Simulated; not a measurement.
(101) slab cut from the bulk of NbRh, P4/mmm (No. 123); the slab's formula is NbRh:

```yaml
crystal:
  lattice:
    - [2.86302, 0.00000, 0.00000]
    - [0.00000, 4.81680, 0.00000]
    - [0.00000, 0.00000, 24.20955]
  atoms:
    - { symbol: Nb, position: [0.00000, 0.35329, 0.30980] }
    - { symbol: Rh, position: [0.50000, 0.85329, 0.30980] }
    - { symbol: Nb, position: [0.00000, 0.70658, 0.40490] }
    - { symbol: Rh, position: [0.50000, 0.20658, 0.40490] }
    - { symbol: Nb, position: [0.00000, 0.05987, 0.50000] }
    - { symbol: Rh, position: [0.50000, 0.55987, 0.50000] }
    - { symbol: Nb, position: [0.00000, 0.41316, 0.59510] }
    - { symbol: Rh, position: [0.50000, 0.91316, 0.59510] }
    - { symbol: Nb, position: [0.00000, 0.76645, 0.69020] }
    - { symbol: Rh, position: [0.50000, 0.26645, 0.69020] }
```

Level of theory: DFT PBE, scalar-relativistic, plane waves, PAW. Settings: cutoff 420 eV, Γ-centred mesh 12×7×1 on the computed 10-atom cell, Gaussian smearing of 0.10 eV; no spin polarisation. A dipole correction removes the field between periodic images along c.

Task: What forces act on the atoms?

Result:
| atom | Fx (eV/Å) | Fy (eV/Å) | Fz (eV/Å) |
| --- | --- | --- | --- |
| Nb1 | 0.000 | -0.257 | 0.413 |
| Rh2 | 0.000 | -0.046 | 0.467 |
| Nb3 | 0.000 | 0.183 | -0.303 |
| Rh4 | 0.000 | 0.313 | -0.470 |
| Nb5 | 0.000 | 0.000 | 0.000 |
| Rh6 | 0.000 | 0.000 | 0.000 |
| Nb7 | 0.000 | -0.183 | 0.303 |
| Rh8 | 0.000 | -0.313 | 0.470 |
| Nb9 | 0.000 | 0.257 | -0.413 |
| Rh10 | 0.000 | 0.046 | -0.467 |

Wall times: PBE cell relaxation (2 atoms), 47 s on one thread of Arm Neoverse V1; PBE single point (10 atoms), 1.8 min on one thread (processor not recorded). This isn't a like-for-like benchmark. Some hosts were shared, and the program was a development build.
